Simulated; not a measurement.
A 6-atom cell of CaC2 (C2/m) from a materials database, relaxed with r2SCAN. Space group C2/m (No. 12), monoclinic; a = 7.167 Å, b = 3.825 Å, c = 7.397 Å, β = 107.0° in the conventional setting, 16.16 Å³ an atom. Ca is surrounded by 9 C at 2.56–2.92 Å; C is surrounded by 1 C at 1.25 Å and 4 Ca at 2.60–2.78 Å; C is surrounded by 1 C at 1.25 Å and 5 Ca at 2.56–2.92 Å.

The axes x, y and z are those of this cell:
```yaml
crystal:
  lattice:
    - [3.58341, -1.91263, -0.00010]
    - [3.58341, 1.91263, -0.00010]
    - [-2.16716, 0.00000, 7.07220]
  atoms:
    - { symbol: Ca, position: [0.79691, 0.79691, 0.75341] }
    - { symbol: Ca, position: [0.20309, 0.20309, 0.24659] }
    - { symbol: C, position: [0.07926, 0.07926, 0.56412] }
    - { symbol: C, position: [0.92074, 0.92074, 0.43588] }
    - { symbol: C, position: [0.45190, 0.45190, 0.05817] }
    - { symbol: C, position: [0.54810, 0.54810, 0.94183] }
```

Unstrained: The PBE gap is indirect, 2.259 eV (k = (0.365, 3/8, -1/4) to L₂), below the direct gap of 2.747 eV at L₂. With r2SCAN the valence top lies at k = (3/8, 3/8, -1/4) and the conduction bottom at L₂, 2.617 eV higher; the smallest vertical gap, at L₂, is 3.109 eV. With HSE06 the valence top lies at k = (0.365, 3/8, -1/4) and the conduction bottom at L₂, 3.592 eV higher; the smallest vertical gap, at L₂, is 4.143 eV. Meshes: PBE 8×8×4, r2SCAN 8×8×4, HSE06 4×4×2. Strains are changes of length per length, and xy shears are angles. After each strain the atoms were relaxed again with r2SCAN in this cell and within any symmetry left, so distortions that break it or need a larger cell weren't tested; points keep the names that they have in the unstrained zone. No spin polarisation and no zero-point or thermal motion.

(1) Apply isotropic -2.79 % on every length. How far does the gap move, against the unstrained cell?

(2) Apply xy shear, engineering strain (angle) +0.93 %. How far does the gap move, against the unstrained cell?

(3) Apply uniaxial -1.43 % along z, other directions held. How far does the gap move, against the unstrained cell?

(4) Order the strained cells by their HSE06 gap, smallest first.
A. xy shear, engineering strain (angle) +0.93 %
B. isotropic -2.79 % on every length
C. uniaxial -1.43 % along z, other directions held

## Answers

(1) PBE: the gap goes from 2.259 to 2.007 eV (-0.252 eV). HSE06: the gap goes from 3.592 to 3.327 eV (-0.265 eV).

(2) PBE: the gap goes from 2.259 to 2.224 eV (-0.035 eV). HSE06: the gap goes from 3.592 to 3.555 eV (-0.038 eV).

(3) PBE: the gap goes from 2.259 to 2.170 eV (-0.089 eV). HSE06: the gap goes from 3.592 to 3.499 eV (-0.094 eV).

(4) B (3.33 eV), C (3.50 eV), A (3.55 eV).

Where an edge lies off the special points, it is a point of the mesh or the k point where a search put PBE's edge or least direct gap, reused for the other functionals, whose own edges may lie a little apart.

Coordinates of k points refer to the reciprocal vectors of the primitive cell of the runs.

The meshes of the hybrids are coarse, so their gaps aren't converged to the digits shown.

Wall times with 6 atoms in the input: PBE single point (4 runs), 2.7 to 4.3 s each; r2SCAN single point, 7.2 s; HSE06 single point (4 runs), 27 to 38 s each. They ran on 4 threads of Arm Neoverse V2. Launch command: `dft run input.yaml --threads 4 --pin off --max-ram 4608MiB --backend cpu --events-out ev --progress --plain --runs-dir out`. The times give a sense of scale, and aren't a controlled comparison. The hosts were shared, so the times are rough. The program was a development build.
